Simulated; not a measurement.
Input and command of a plane-wave DFT calculation:

```yaml
crystal:
  lattice:
    - [3.6481644765, 0.0, 0.0]
    - [0.0, 3.6481644765, 0.0]
    - [0.0, 0.0, 3.7398269006]
  atoms:
    - { symbol: Cu, position: [0.0, 0.5, 0.5] }
    - { symbol: Cu, position: [0.5, 0.0, 0.5] }
    - { symbol: Cu, position: [0.5, 0.5, 0.0] }
    - { symbol: Pt, position: [0.0, 0.0, 0.0] }
basis:
  ecutwfc: 420
kpoints:
  mp_grid: { grid: [14, 14, 14] }
hamiltonian:
  xc: pbesol
scf:
  occupations: { method: gaussian, width: 0.1 }
output:
  forces: true
  stress: true
  eigenvalues: true
relax:
  adjacent_minimum: "off"
  f_tol: 0.008
  max_steps: 40
  cell: { stress_tol: 0.015, fix: [c, angles] }
```

```bash
dft run input.yaml --threads 1 --pin off --max-ram 2560MiB --backend cpu --events-out ev --progress --plain --runs-dir out
```

Processor: Arm Neoverse V2, 1 thread, on a host shared with other jobs.

Task: Estimate time, memory and problem size.

Result: About 2.1 min on 1 thread of Arm Neoverse V2, with other jobs on the host, peak memory 0.71 GiB. It solves 45 bands at 288 k points (the mesh reduced by symmetry) with about 965 plane waves (on the last cell), in 28 SCF iterations over 4 ionic steps.
